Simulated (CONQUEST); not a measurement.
The system is ZrPRu.

```xyz
12
Lattice="3.8828 0.0000 0.0000 0.0000 6.4515 0.0000 0.0000 0.0000 7.3137" Properties=species:S:1:pos:R:3 pbc="T T T"
Ru    2.9121    4.1992    0.4461
Ru    2.9121    0.9735    3.2108
Ru    0.9707    5.4780    4.1030
Ru    0.9707    2.2523    6.8677
Zr    0.9707    3.0900    2.3279
Zr    2.9121    0.1358    5.9848
Zr    0.9707    6.3157    1.3290
Zr    2.9121    3.3616    4.9858
P     2.9121    5.0062    2.7748
P     2.9121    1.7805    0.8821
P     0.9707    1.4453    4.5390
P     0.9707    4.6710    6.4316
```

The cell comes from a database or a generator and needn't be the stable form of this composition.

| Item | Value |
| --- | --- |
| Program | CONQUEST 1.3 |
| Task | single point |
| Functional | PBE |
| Potentials or basis | PseudoDojo NC PBE, DZP, grid cutoff 120 Ha |
| k mesh | 7 × 4 × 4 |
| Occupations | fermi-dirac, width 0.05 eV |
| Spin | no spin polarisation |

On this cell: pressure 5.5 GPa; largest force 0.192 eV/Å; band gap on the k mesh none (metal or under the smearing width).

The same run follows on a disturbed copy (atoms moved at random, drawn with an rms of 0.05 Å):

```
CELL_PARAMETERS angstrom
3.88284 0.00000 0.00000
0.00000 6.45151 0.00000
0.00000 0.00000 7.31374
ATOMIC_POSITIONS crystal
Ru 0.75974 0.64848 0.05624
Ru 0.76359 0.14808 0.44374
Ru 0.25569 0.85250 0.55304
Ru 0.23910 0.34250 0.93663
Zr 0.25035 0.47335 0.31947
Zr 0.76018 0.02363 0.81887
Zr 0.24088 0.97655 0.18307
Zr 0.75561 0.52510 0.68423
P 0.75830 0.76748 0.37372
P 0.73810 0.28348 0.11973
P 0.24198 0.23442 0.61943
P 0.25313 0.72861 0.87801
```

Question: What changes?

Answer: The energy (extrapolated to zero smearing) moves by +18.2 meV/atom; pressure 5.9 GPa; largest force 1.246 eV/Å; band gap on the k mesh none (metal or under the smearing width).

Forces on the atoms (eV/Å):
```
Ru  -0.610  0.250  0.307
Ru  -1.022  0.350 -0.621
Ru   0.248 -0.490  0.683
Ru   0.502  0.540  0.249
Zr   0.114  0.250  0.023
Zr  -0.459  0.027 -0.223
Zr   0.465  0.192 -0.316
Zr  -0.430  0.012 -0.612
P   -0.426  0.250  0.329
P    0.245 -0.927  0.286
P    1.023 -0.545  0.102
P    0.311  0.095 -0.207
```

Stress tensor (GPa, compression positive):
```
 5.44 -0.49  0.04
-0.49  5.30  0.38
 0.04  0.38  6.87
```

Caveats: the basis of atomic orbitals isn't converged, which shifts pressures, moduli and gaps.

Run times: of two timed runs behind this (PBE single point), the shorter took 3.9 min of wall time and the longer 7.1 min, on one thread of Intel Xeon 6975P-C (Granite Rapids). Launch command: `OMP_NUM_THREADS=1 Conquest`. The hosts were shared with other jobs.
